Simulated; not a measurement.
**AgBiSe₂: how the energy converges with the cutoff**

AgBiSe₂, R-3m, a = 4.165 Å, c = 19.793 Å. The structure is a COD entry; whether it is the stable form wasn't checked. The program: PBEsol, PAW, cutoff varied, Γ-centred 12×12×12 mesh on 4 atoms, Gaussian smearing 0.01 eV; no spin polarisation. Single points at one geometry, the cutoff alone changed; ΔE is the energy at zero smearing over the run at 500 eV. The runs up to 350 eV lie under the cutoff recommended for these PAW datasets.

| cutoff (eV) | ΔE (meV/atom) |
| --- | --- |
| 250 | 782.43 |
| 300 | ? |
| 350 | 2.91 |
| 420 | 0.84 |

Assume ΔE falls exponentially with the cutoff, fit y = ln ΔE against x, the cutoff in eV, to the other rows, and predict the missing value.

y = 6.662, 1.068, -0.174. Means x = 340.0, y = 2.5187; Σ(Δx)² = 14600, ΣΔxΔy = -602.8; the slope is their ratio. y = 16.56 − 0.04129 x, a factor of ten per 56 eV. At 300 eV this gives ΔE = 64.91 meV/atom. The run gave 62.22, a ratio of 1.04. Between neighbouring rows the decay runs from a factor of ten per 38 eV to one per 130 eV, so one exponential is only a rough guide. The fast fall gives way to a slow tail.

1 further run of this set didn't finish or converge.

Time and hardware: 5 of the runs behind this (PBEsol single point; inputs of 4 atoms) needed 8 to 22 s of wall time each (median 12 s), on 2 threads (processor not recorded). The program was a development build.
